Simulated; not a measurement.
Input and command of a calculation (plane waves; scalar-relativistic PAW potentials unless the input names others):

```yaml
crystal:
  lattice:
    - [6.0800048151, 1.1700974722, 6.6453272006]
    - [-4.0533365434, 4.6803898888, 6.6453272006]
    - [-2.0266682717, -5.8504873611, 6.6453272005]
  atoms:
    - { symbol: In, position: [0.5054334563, 0.5063376522, 0.4965945063] }
    - { symbol: In, position: [0.7855182596, 0.6506271618, 0.0667175368] }
    - { symbol: In, position: [0.6450625579, 0.0735448887, 0.7863628124] }
    - { symbol: In, position: [0.9316970492, 0.2185077192, 0.3545723577] }
    - { symbol: In, position: [0.0760276081, 0.7962040356, 0.6395172605] }
    - { symbol: In, position: [0.3639026066, 0.9319864735, 0.2072140393] }
    - { symbol: In, position: [0.2096142298, 0.3544152146, 0.9201203396] }
    - { symbol: Ga, position: [0.0027918109, 0.0025171154, -0.0089106561] }
    - { symbol: Ga, position: [0.2849000916, 0.146405135, 0.568738366] }
    - { symbol: Ga, position: [0.1331545223, 0.5782221568, 0.2935200889] }
    - { symbol: Ga, position: [0.4182824169, 0.6884113011, 0.8732344709] }
    - { symbol: Ga, position: [0.5825888133, 0.2745103803, 0.1469276852] }
    - { symbol: Ga, position: [0.8551677096, 0.4350970235, 0.7114912945] }
    - { symbol: Ga, position: [0.7190364554, 0.8544226632, 0.4270108124] }
    - { symbol: P, position: [0.1184712444, 0.1166566763, 0.1169270668] }
    - { symbol: P, position: [0.409486537, 0.2660534976, 0.6840534866] }
    - { symbol: P, position: [0.2644945781, 0.6957595149, 0.4017777274] }
    - { symbol: P, position: [0.5476245638, 0.8353510311, 0.9684355936] }
    - { symbol: P, position: [0.6938968998, 0.40892629, 0.2573683858] }
    - { symbol: P, position: [0.9772681901, 0.5565020041, 0.8273893562] }
    - { symbol: P, position: [0.8345642178, 0.9803206965, 0.5448675137] }
    - { symbol: P, position: [0.6327378339, 0.634834315, 0.6266809732] }
    - { symbol: P, position: [0.9169656027, 0.7787403881, 0.1939911208] }
    - { symbol: P, position: [0.7758048036, 0.2059091658, 0.9121135566] }
    - { symbol: P, position: [0.0542197477, 0.3483418177, 0.4899720515] }
    - { symbol: P, position: [0.2063623942, 0.9215748651, 0.7684088929] }
    - { symbol: P, position: [0.4916081551, 0.0521268393, 0.347348717] }
    - { symbol: P, position: [0.3210738454, 0.4255773871, 0.10977062] }
    - { symbol: H, position: [0.268090377, 0.2883690745, 0.2310064873] }
  host:
    lattice:
      - [2.0266682717, 1.1700974722, 6.6453272006]
      - [-2.0266682717, 1.1700974722, 6.6453272006]
      - [0.0, -2.3401949444, 6.6453272005]
    atoms:
      - { symbol: In, position: [0.5005253616, 0.5005253616, 0.5005253616] }
      - { symbol: Ga, position: [0.0002193312, 0.0002193312, 0.0002193312] }
      - { symbol: P, position: [0.1194909212, 0.1194909212, 0.1194909212] }
      - { symbol: P, position: [0.629763386, 0.629763386, 0.629763386] }
total_charge: -1
basis:
  ecutwfc: 420
  xc_grid: 1
kpoints:
  mp_grid: { grid: [2, 2, 2], shift: [0.5, 0.5, 0.5] }
hamiltonian:
  xc: pbe
scf:
  occupations: { method: gaussian, width: 0.01 }
output:
  forces: true
  eigenvalues: true
```

```bash
dft run input.yaml --threads 4 --pin off --max-ram 10240MiB --backend cpu --events-out ev --progress --plain --runs-dir out
```

Abridged log:
```
Pseudopotentials: kind: paw
Pseudopotential: In, paw, valence charge 13, recommended cutoff 420 eV (normal)
Pseudopotential: Ga, paw, valence charge 13, recommended cutoff 420 eV (normal)
Pseudopotential: P, paw, valence charge 5, recommended cutoff 420 eV (normal)
Pseudopotential: H, paw, valence charge 1, recommended cutoff 420 eV (normal)
Functional definition: PBE
Crystal: 29 atoms, lattice volume = 661.866 Å³
Basis set: ecut = 420 eV, 12899 PW (Γ)
Bands: 156, of which v1, the nominal top of the filled ones, is band 127 counted from 1 (126 counted from 0)
Symmetry: 1 space group operations
Space group: P1 (ITA 1), of the structure as read, at distance tolerance 8.7e-5 Å
k-points: 4 of 8 (time reversal used)
Initial density: superposition of atomic densities (neutral atoms scaled as one to the charged cell's electrons: chi_scale 0, normalization atom), corrected by the library's trained network
Initial wavefunctions: pseudopotential atomic-orbital guess
Functional: x = pbe(κ = 0.804, μ = 0.21951497), c = pbe(β = 0.06672455)
SCF iter   1: F=—  HF=-76261.300619 eV  |F-HF|=—  |Δ(HF+E_count)|=         —  Δρ=1.21e-2  dr2=1.07e0  ethr=1.77e-3  ⟨swp⟩=7.8  Hψ=2641  notcnv=0  defer=18
SCF iter   2: F=—  HF=-76260.962194 eV  |F-HF|=—  |Δ(HF+E_count)|=   3.38e-1  Δρ=3.64e-3  dr2=1.28e-1  ethr=4.20e-4  ⟨swp⟩=2.0  Hψ=1245  notcnv=0  defer=99
SCF iter   3: F=—  HF=-76260.907944 eV  |F-HF|=—  |Δ(HF+E_count)|=   5.43e-2  Δρ=1.76e-3  dr2=2.62e-2  ethr=5.06e-5  ⟨swp⟩=3.2  Hψ=1068  notcnv=0  defer=63
automatic band count: iteration 3 solves 147 bands in place of 156: the levels show a gap, and the empty bands left out lie too high to hold charge; the band table lists the bands solved (type scf.n_extra_bands for more)
SCF iter   4: F=—  HF=-76260.900592 eV  |F-HF|=—  |Δ(HF+E_count)|=   7.35e-3  Δρ=6.36e-4  dr2=3.44e-3  ethr=1.03e-5  ⟨swp⟩=3.0  Hψ=1064  notcnv=0  defer=63
SCF iter   5: F=—  HF=-76260.901752 eV  |F-HF|=—  |Δ(HF+E_count)|=   1.16e-3  Δρ=2.50e-4  dr2=5.24e-4  ethr=1.36e-6  ⟨swp⟩=2.2  Hψ=1051  notcnv=0  defer=63
SCF iter   6: F=—  HF=-76260.902008 eV  |F-HF|=—  |Δ(HF+E_count)|=   2.55e-4  Δρ=6.73e-5  dr2=6.25e-5  ethr=2.06e-7  ⟨swp⟩=2.2  Hψ=1034  notcnv=0  defer=63
SCF iter   7: F=—  HF=-76260.902396 eV  |F-HF|=—  |Δ(HF+E_count)|=   3.88e-4  Δρ=2.81e-5  dr2=6.85e-6  ethr=2.46e-8  ⟨swp⟩=4.0  Hψ=1286  notcnv=0  defer=63
SCF iter   8: F=—  HF=-76260.902408 eV  |F-HF|=—  |Δ(HF+E_count)|=   1.22e-5  Δρ=1.14e-5  dr2=1.30e-6  ethr=2.70e-9  ⟨swp⟩=2.2  Hψ=1034  notcnv=0  defer=63
SCF iter   9: F=—  HF=-76260.902409 eV  |F-HF|=—  |Δ(HF+E_count)|=   3.99e-7  Δρ=4.99e-6  dr2=1.43e-7  ethr=5.14e-10  ⟨swp⟩=2.2  Hψ=1034  notcnv=0  defer=63
SCF iter  10: F=-76260.902409 eV  HF=-76260.902409 eV  |F-HF|=2.93e-8  |Δ(HF+E_count)|=   1.46e-8  Δρ=1.56e-6  dr2=2.01e-8  ethr=3.94e-11  ⟨swp⟩=13.5  Hψ=2827  notcnv=0
SCF 1 converged in 10 iterations: F = -76260.902409 eV  dr2 = 2.01e-8
SCF converged after 10 iterations
Free energy (F): -76260.902409 eV
Harris-Foulkes:  -76260.902409 eV  (|F-HF|=2.93e-8)
Internal energy: -76260.902409 eV  (E = F + TS)
E sigma→0 (E₀):  -76260.902409 eV
Fermi energy:    7.576032 eV
--- Forces (eV/Å), atoms counted from 1 ---
  atom   1  In     0.00084163     0.00048625     0.00174743
  atom   2  In     0.00049232    -0.00134821     0.00133231
  atom   3  In     0.00001124    -0.00141374    -0.00061448
  atom   4  In     0.00009771    -0.00115854     0.00138653
  atom   5  In     0.00054137     0.00129130     0.00095567
  atom   6  In    -0.00179602    -0.00210805    -0.00047827
  atom   7  In     0.00025746     0.00874698    -0.00345785
  atom   8  Ga     0.00041298    -0.00515613     0.00061561
  atom   9  Ga    -0.00006418    -0.00121131    -0.00190070
  atom  10  Ga    -0.00105873    -0.00149399    -0.00014034
  atom  11  Ga    -0.00053683     0.00439553     0.00031821
  atom  12  Ga     0.00045807    -0.00138792    -0.00043492
  atom  13  Ga    -0.00164573    -0.00327515     0.00013042
  atom  14  Ga     0.00235233    -0.00027973    -0.00230386
  atom  15  P     -0.00158267    -0.00377312    -0.00353712
  atom  16  P     -0.00189903    -0.00176588     0.00087869
  atom  17  P     -0.00098445     0.00204467    -0.00056531
  atom  18  P      0.00119185     0.00217371    -0.00110302
  atom  19  P     -0.00006639     0.00075794    -0.00040269
  atom  20  P      0.00210640    -0.00104645    -0.00051350
  atom  21  P     -0.00068531     0.00225275     0.00127653
  atom  22  P     -0.00139898    -0.00126603     0.00050918
  atom  23  P     -0.00042557     0.00269027     0.00117453
  atom  24  P      0.00069813     0.00400620     0.00222451
  atom  25  P     -0.00026880     0.00182866    -0.00299451
  atom  26  P      0.00191603    -0.00035382     0.00107590
  atom  27  P     -0.00055717     0.00115665     0.00168608
  atom  28  P     -0.00001877    -0.00726633     0.00415881
  atom  29  H      0.00153359     0.00249450    -0.00100702
```

Apart from outputs, empty bands and the relaxation, which only the reference makes, the input differs from a reference run on usual settings in basis.xc_grid: 2 → 1. The reference, at the same geometry, ended its own course with largest force 0.009 eV/Å, gap on the mesh 0.66 eV. This run converged in 10 SCF iterations with an energy at zero smearing within 0.01 meV/atom of the reference's, largest force 0.009 eV/Å, gap on the mesh 0.66 eV.

Time: 19 s on 4 threads of Arm Neoverse V2, with other jobs on the host, peak memory 2 GiB.